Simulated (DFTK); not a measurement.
# CrB2 (P6/mmm) in DFTK: notebook

The runs below take CrB2 through single point, with PBE.

Everything below comes from runs of DFTK 0.8.2. Logs are shortened: lines on timing, memory, paths and dates and some standing lists are left out, and cuts for length are marked.

## Step 1: The structure

It takes space group P6/mmm (No. 191, hexagonal). Conventional cell: a = 2.970 Å, b = 2.970 Å, c = 3.070 Å, α = 90.00°, β = 90.00°, γ = 120.00°. Around Cr (site symmetry 6/mmm) lie 12 B at 2.30 Å. B (site symmetry -6m2) is surrounded by 3 B at 1.71 Å.

## Step 2: Single point, PBE, collinear spin, ferromagnetic start

File run.jl:

```julia
using DFTK
using PseudoPotentialData
using Unitful, UnitfulAtomic
using LinearAlgebra, Printf
include("save.jl")
disable_threading()

# lattice vectors are the columns
lattice = austrip(1u"Å") * [          2.97         -1.485            0.0;
                      0.0   2.5720954492            0.0;
                      0.0            0.0           3.07]
symbols   = [:Cr, :B, :B]
positions = [[0.0, 0.0, 0.0],
             [0.6666666667, 0.3333333333, 0.5],
             [0.3333333333, 0.6666666667, 0.5]]
pseudopotentials = Dict(:B => "B.upf", :Cr => "Cr.upf")
elements = Dict(s => ElementPsp(s, pseudopotentials; rcut=10.0) for s in unique(symbols))
atoms    = [elements[s] for s in symbols]
magnetic_moments = [3.0, 0.0, 0.0]

build_model(lattice, positions; symmetries=true) =
    model_DFT(lattice, atoms, positions;
              functionals=PBE(),
              magnetic_moments,
              spin_polarization=:collinear,
              temperature=austrip(0.05u"eV"),
              smearing=Smearing.FermiDirac(),
              symmetries)
Ecut  = 45.0  # hartree
kgrid = [10, 10, 9]
tol   = 1e-6
to_GPa = ustrip(uconvert(u"GPa", 1u"hartree/bohr^3"))

model = build_model(lattice, positions)
basis = PlaneWaveBasis(model; Ecut, kgrid)
display(basis)
scfres = self_consistent_field(basis;
                               tol,
                               ρ=guess_density(basis, magnetic_moments),
                               nbandsalg=AdaptiveBands(model; n_bands_converge=16))
display(scfres.energies)
@printf "Fermi level: %.6f eV\n" ustrip(auconvert(u"eV", something(scfres.εF, NaN)))
forces = compute_forces_cart(scfres)
println("Forces (eV/Å)")
for (s, f) in zip(symbols, forces)
    @printf "%-3s %12.6f %12.6f %12.6f\n" s ustrip.(auconvert.(u"eV/Å", f))...
end
stress = compute_stresses_cart(scfres)
println("Stress (GPa)")
display(round.(stress * to_GPa; digits=4))
@printf "Total moment: %.4f μB\n" sum(spin_density(scfres.ρ)) * scfres.basis.dvol
println("Levels at the first k-point (eV): ", round.(ustrip.(auconvert.(u"eV", scfres.eigenvalues[1][1:scfres.n_bands_converge])); digits=4))
save_scf!(scfres; forces, stress)
```

Potentials or basis: SG15 1.2 (PBE).

The run is started by

```
julia --threads=1 run.jl  # save.jl only writes the numbers to a file and isn't shown; printed stress counts tension as positive; times include loading and compiling
```

What it wrote:

```text
PlaneWaveBasis discretization:

    Ecut                 : 45.0 Ha
    fft_size             : (36, 36, 40), 51840 total points
    kgrid                : MonkhorstPack([10, 10, 9])
    num.   red. kpoints  : 900
    num. irred. kpoints  : 70

    Discretized Model(gga_x_pbe+gga_c_pbe, 3D):
        lattice (in Bohr)    : [5.61249   , -2.80624  , 0         ]
                               [0         , 4.86056   , 0         ]
                               [0         , 0         , 5.80146   ]
        unit cell volume     : 158.26 Bohr³

        atoms                : B₂Cr
        atom potentials      : ElementPsp(:Cr, "Cr.upf")
                               ElementPsp(:B, "B.upf")
                               ElementPsp(:B, "B.upf")

        num. electrons       : 20
        spin polarization    : collinear
        temperature          : 0.0018375 Ha
        smearing             : DFTK.Smearing.FermiDirac()

        terms                : Kinetic()
                               AtomicLocal()
                               AtomicNonlocal()
                               Ewald(nothing)
                               PspCorrection()
                               Hartree()
                               Xc(gga_x_pbe, gga_c_pbe)
                               Entropy()
n     Energy            log10(ΔE)   log10(Δρ)   Magnet   |Magn|   Diag   Δtime
---   ---------------   ---------   ---------   ------   ------   ----   ------
  1   -89.28891226757                   -0.45    1.707    1.766    4.2    13.3s
  2   -89.47926333152       -0.72       -0.97    1.756    1.929    2.2    7.31s
  3   -89.49130918285       -1.92       -1.66    1.716    1.934    3.2    9.75s
  4   -89.49143782445       -3.89       -2.00    1.709    1.910    1.0    6.61s
  5   -89.49151307196       -4.12       -2.50    1.703    1.902    1.9    7.70s
  6   -89.49151806782       -5.30       -3.07    1.699    1.896    1.9    7.85s
  7   -89.49151849476       -6.37       -3.45    1.696    1.893    2.1    7.12s
  8   -89.49151857645       -7.09       -3.78    1.695    1.891    1.9    7.45s
  9   -89.49151859621       -7.70       -4.13    1.694    1.889    1.9    7.70s
 10   -89.49151859883       -8.58       -4.74    1.693    1.889    2.0    7.76s
 11   -89.49151859899       -9.81       -5.44    1.693    1.889    2.3    7.74s
 12   -89.49151859900      -10.73       -5.98    1.693    1.889    2.7    8.73s
 13   -89.49151859901      -11.65       -6.38    1.693    1.889    2.0    7.92s
Energy breakdown (in Ha):
    Kinetic             37.8693399
    AtomicLocal         -49.2150013
    AtomicNonlocal      -23.6097872
    Ewald               -68.1829920
    PspCorrection       5.4016945
    Hartree             20.0916639
    Xc                  -11.8457796
    Entropy             -0.0006569

    total               -89.491518599007
Fermi level: 9.427086 eV
Forces (eV/Å)
Cr      0.000000     0.000000    -0.000000
B      -0.000000     0.000000     0.000000
B       0.000000    -0.000000     0.000000
Stress (GPa)
3×3 StaticArraysCore.SMatrix{3, 3, Float64, 9} with indices SOneTo(3)×SOneTo(3):
  0.3122  -0.0     -0.0
 -0.0      0.3122   0.0
  0.0      0.0      2.7791
Total moment: 1.6933 μB
Levels at the first k-point (eV): [-63.1109, -34.7111, -34.5557, -34.5557, -5.1889, 5.5546, 5.5546, 5.6211, 6.7556, 8.8094, 8.8094, 11.4405, 11.4405, 14.8059, 14.8059, 16.8681]
```

Run time: 3.8 min. Hardware: 1 thread of Intel Xeon 6975P-C (Granite Rapids), shared host; peak memory 2.2 GiB.

Results:

```
Free energy            : -2435.1883 eV
Pressure               : -1.1 GPa
Band gap on the k mesh : none (metal or under the smearing width)
Net moment             : 1.69 μB per cell
Absolute moment        : 1.89 μB per cell
Site moments           : Cr +1.76; B -0.03 μB
```

Caveat: a cell with one magnetic atom can't hold antiferromagnetic order, which such compounds often take.

## Step 3: Single point, PBE, collinear spin, ferromagnetic start

run.jl is that of step 2.

Potentials or basis: SPMS 1.0 (PBE).

The run is started by

```
julia --threads=1 run.jl  # save.jl only writes the numbers to a file and isn't shown; printed stress counts tension as positive; times include loading and compiling
```

What it wrote:

```text
PlaneWaveBasis discretization:

    Ecut                 : 45.0 Ha
    fft_size             : (36, 36, 40), 51840 total points
    kgrid                : MonkhorstPack([10, 10, 9])
    num.   red. kpoints  : 900
    num. irred. kpoints  : 70

    Discretized Model(gga_x_pbe+gga_c_pbe, 3D):
        lattice (in Bohr)    : [5.61249   , -2.80624  , 0         ]
                               [0         , 4.86056   , 0         ]
                               [0         , 0         , 5.80146   ]
        unit cell volume     : 158.26 Bohr³

        atoms                : B₂Cr
        atom potentials      : ElementPsp(:Cr, "Cr.upf")
                               ElementPsp(:B, "B.upf")
                               ElementPsp(:B, "B.upf")

        num. electrons       : 20
        spin polarization    : collinear
        temperature          : 0.0018375 Ha
        smearing             : DFTK.Smearing.FermiDirac()

        terms                : Kinetic()
                               AtomicLocal()
                               AtomicNonlocal()
                               Ewald(nothing)
                               PspCorrection()
                               Hartree()
                               Xc(gga_x_pbe, gga_c_pbe)
                               Entropy()
n     Energy            log10(ΔE)   log10(Δρ)   Magnet   |Magn|   Diag   Δtime
---   ---------------   ---------   ---------   ------   ------   ----   ------
  1   -91.73543948357                   -0.28    1.190    1.261    4.8    13.2s
  2   -92.42686067324       -0.16       -0.78    1.552    1.678    3.0    9.63s
  3   -92.48798309896       -1.21       -1.38    1.531    1.714    3.5    10.6s
  4   -92.48809686159       -3.94       -1.70    1.525    1.678    1.7    6.62s
  5   -92.48861269573       -3.29       -2.14    1.520    1.670    1.8    7.46s
  6   -92.48865104818       -4.42       -2.68    1.517    1.665    1.9    7.74s
  7   -92.48865273500       -5.77       -3.11    1.516    1.662    2.0    7.76s
  8   -92.48865308800       -6.45       -3.60    1.514    1.661    2.1    7.28s
  9   -92.48865311238       -7.61       -3.82    1.513    1.659    2.3    8.19s
 10   -92.48865314551       -7.48       -3.92    1.511    1.657    1.6    7.11s
 11   -92.48865319481       -7.31       -4.26    1.508    1.654    2.7    8.35s
 12   -92.48865319862       -8.42       -5.03    1.507    1.652    2.6    8.98s
 13   -92.48865319875       -9.91       -5.51    1.507    1.653    2.4    8.35s
 14   -92.48865319875      -11.52       -6.02    1.507    1.653    2.2    7.37s
Energy breakdown (in Ha):
    Kinetic             39.1374147
    AtomicLocal         -62.8127667
    AtomicNonlocal      -9.3447438
    Ewald               -68.1829920
    PspCorrection       3.1774903
    Hartree             20.5304405
    Xc                  -14.9928165
    Entropy             -0.0006797

    total               -92.488653198750
Fermi level: 12.498861 eV
Forces (eV/Å)
Cr      0.000000     0.000000    -0.000000
B      -0.000000     0.000000     0.000000
B       0.000000    -0.000000     0.000000
Stress (GPa)
3×3 StaticArraysCore.SMatrix{3, 3, Float64, 9} with indices SOneTo(3)×SOneTo(3):
  1.2328  -0.0     -0.0
 -0.0      1.2328   0.0
 -0.0      0.0      3.865
Total moment: 1.5071 μB
Levels at the first k-point (eV): [-60.1784, -31.6675, -31.5201, -31.5201, -2.2412, 8.6032, 8.6032, 8.6896, 9.7188, 11.9604, 11.9604, 14.5325, 14.5325, 17.7483, 17.7483, 19.775]
```

Wall time 3.9 min (1 thread of Intel Xeon 6975P-C (Granite Rapids), shared host); peak memory 2.2 GiB.

What came out:

```yaml
Free_energy: -2516.7445 eV
Pressure: -2.1 GPa
Band_gap_on_the_k_mesh: none (metal or under the smearing width)
Net_moment: 1.51 μB per cell
Absolute_moment: 1.65 μB per cell
Site_moments: Cr +1.55; B -0.02 μB
```

Stress tensor (GPa, compression positive):
```
-1.23  0.00  0.00
 0.00 -1.23  0.00
 0.00  0.00 -3.87
```

Levels at points of the mesh, in eV from the Fermi level:
Spin up:
| k point | band 9 | band 10 | band 11 | band 12 | band 13 | band 14 |
| --- | --- | --- | --- | --- | --- | --- |
| (0.00, 0.00, 0.00) | -2.78 | -0.54 | -0.54 | 2.03 | 2.03 | 5.25 |
| (-0.50, 0.00, 0.00) | -3.87 | -0.91 | -0.15 | 0.32 | 3.41 | 5.66 |
Spin down:
```csv
k point,band 5,band 6,band 7,band 8,band 9,band 10,band 11,band 12,band 13,band 14
"(0.00, 0.00, 0.00)",-14.70,-3.31,-3.31,-2.79,-2.29,0.67,0.67,2.98,2.98,5.31
"(-0.50, 0.00, 0.00)",-10.33,-10.32,-4.07,-3.59,-2.64,0.25,1.50,2.25,3.36,6.30
```

Caveat: a cell with one magnetic atom can't hold antiferromagnetic order, which such compounds often take.

## Step 4: Single point, PBE, collinear spin, ferromagnetic start

Changes to run.jl since step 3:

```diff
@@ -28,3 +28,3 @@
               symmetries)
-Ecut  = 45.0  # hartree
+Ecut  = 47.0  # hartree
 kgrid = [10, 10, 9]
```

Potentials or basis: in-house norm-conserving set (PBE, scalar relativistic).

The run is started by

```
julia --threads=1 run.jl  # save.jl only writes the numbers to a file and isn't shown; printed stress counts tension as positive; times include loading and compiling
```

Run time: 4.1 min. Hardware: 1 thread of Intel Xeon 6975P-C (Granite Rapids), shared host; peak memory 2.4 GiB.

Results (log left out):

* Free energy: -2750.2077 eV
* Pressure: -4.6 GPa
* Band gap on the k mesh: none (metal or under the smearing width)
* Net moment: 1.21 μB per cell
* Absolute moment: 1.30 μB per cell
* Site moments: Cr +1.23; B -0.01 μB

Stress tensor (GPa, compression positive):
```
-3.77  0.00  0.00
 0.00 -3.77  0.00
 0.00  0.00 -6.34
```

Levels at points of the mesh, in eV from the Fermi level:
Spin up:
| k point | band 8 | band 9 | band 10 | band 11 | band 12 | band 13 | band 14 | band 15 |
| --- | --- | --- | --- | --- | --- | --- | --- | --- |
| (0.00, 0.00, 0.00) | -3.70 | -2.79 | -0.45 | -0.45 | 2.07 | 2.07 | 5.23 | 5.23 |
| (-0.50, 0.00, 0.00) | -4.07 | -3.78 | -0.82 | -0.03 | 0.44 | 3.38 | 5.68 | 7.22 |
Spin down:
| k point | band 7 | band 8 | band 9 | band 10 | band 11 | band 12 |
| --- | --- | --- | --- | --- | --- | --- |
| (0.00, 0.00, 0.00) | -3.42 | -2.79 | -2.48 | 0.40 | 0.40 | 2.73 |
| (-0.50, 0.00, 0.00) | -4.07 | -3.69 | -2.83 | 0.00 | 1.13 | 1.91 |

Caveat: a cell with one magnetic atom can't hold antiferromagnetic order, which such compounds often take.

## Step 5: The runs side by side

| potentials or basis | cutoff (eV) | gap on the mesh (eV) | pressure (GPa) | moment (μB) |
| --- | --- | --- | --- | --- |
| SG15 1.2 (PBE) | 1225 | none | -1.1 | 1.69 |
| SPMS 1.0 (PBE) | 1225 | none | -2.1 | 1.51 |
| in-house norm-conserving set (PBE, scalar relativistic) | 1279 | none | -4.6 | 1.21 |

Alike in all rows: task single point; level PBE; spin collinear, ferromagnetic start; cell as given; k mesh 10 × 10 × 9; smearing fermi-dirac 0.05 eV.

Caveats: a cell with one magnetic atom can't hold antiferromagnetic order, which such compounds often take.

Absolute energies hang on the potentials; compare differences alone.
